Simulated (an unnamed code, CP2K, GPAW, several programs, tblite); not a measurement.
**PdCl2 (Pnnm): methods side by side**

PdCl2 (Pnnm) from a database structure, relaxed with r2SCAN+rVV10 in the unnamed code, was computed with several methods. Space group Pnnm (No. 58), orthorhombic; a = 3.681 Å, b = 10.843 Å, c = 3.374 Å in the conventional setting, 22.45 Å³ an atom. Pd has 4 Cl at 2.32 Å; Cl has 2 Pd at 2.32 Å. Calculated for a static, non-magnetic cell.

```yaml
crystal:
  lattice:
    - [3.67963, 0.00000, 0.09738]
    - [0.00000, 3.37445, 0.00000]
    - [-0.28694, 0.00000, 10.83876]
  atoms:
    - { symbol: Pd, position: [0.00000, 0.50000, 0.00000] }
    - { symbol: Pd, position: [0.50000, 0.00000, 0.50000] }
    - { symbol: Cl, position: [0.33124, 0.50000, 0.36545] }
    - { symbol: Cl, position: [0.66876, 0.50000, 0.63455] }
    - { symbol: Cl, position: [0.16877, 0.00000, 0.86545] }
    - { symbol: Cl, position: [0.83123, 0.00000, 0.13455] }
```

Gaps and times are for a single point on this cell; volume and bulk modulus come from each method's own relaxation or energy curve at fixed shape, which is too stiff where a cell has free coordinates or axes. Times are rough, from shared hosts (Arm Neoverse V1), and each method has its own mesh and cell size. A double dagger marks a value from a curve with shape and coordinates held. GFN1-xTB (tblite), GFN2-xTB (tblite) treat a cluster of cells at its zone centre, which samples few k points: where these miss a band edge, the gap comes out too large for that reason alone. Gaps from k meshes are read at a limited set of points (mesh, symmetry points, PBE's band edges), so each method's own least gap may be somewhat smaller. xTB and the PM methods were fitted mostly to molecules, and can miss a solid's gap by electronvolts. Minimal bases can be far off for gaps. Curves at held shape can't give the bulk modulus of a layered or molecular crystal, so none is listed. GLLB-SC's gap includes the derivative discontinuity. d marks a direct gap, i an indirect one (no mark: not told apart), a dash a value that wasn't computed or didn't pass its checks.

| method | kind | gap (eV) | own volume (Å³/atom) | bulk modulus (GPa) | atoms computed | processor time |
| --- | --- | --- | --- | --- | --- | --- |
| GFN1-xTB (tblite) | tight binding | 1.56 | 21.60‡ | – | 54 | |
| light PBE (260 eV, its own mesh) | light plane-wave | 0.72 i | – | – | 6 | 3.8 s |
| GFN2-xTB (tblite) | tight binding | 1.70 | 20.76‡ | – | 54 | |
| PBE/SZV (CP2K) | small basis | 0.61 i | – | – | 6 | |
| PBE | semilocal | 0.72 i | – | – | 6 | 16 s |
| PBE/DZVP (CP2K) | small basis | 0.59 i | 23.71‡ | – | 6 | |
| r2SCAN | semilocal | 0.99 i | – | – | 6 | 43 s |
| GLLB-SC (GPAW) | model potential | 1.71 | – | – | 6 | |

Against r2SCAN (0.99 eV) the nearest gap at the points sampled is that of light PBE (260 eV, its own mesh) (-0.27 eV) and the farthest that of GLLB-SC (GPAW) (+0.72 eV). r2SCAN is only a yardstick of convenience: semilocal gaps usually lie below measured ones, which GLLB-SC and hybrids aim to mend.

Runs without a result: PM7 (MOPAC) (single point, out of time).

The runs are scalar-relativistic, without spin-orbit coupling.
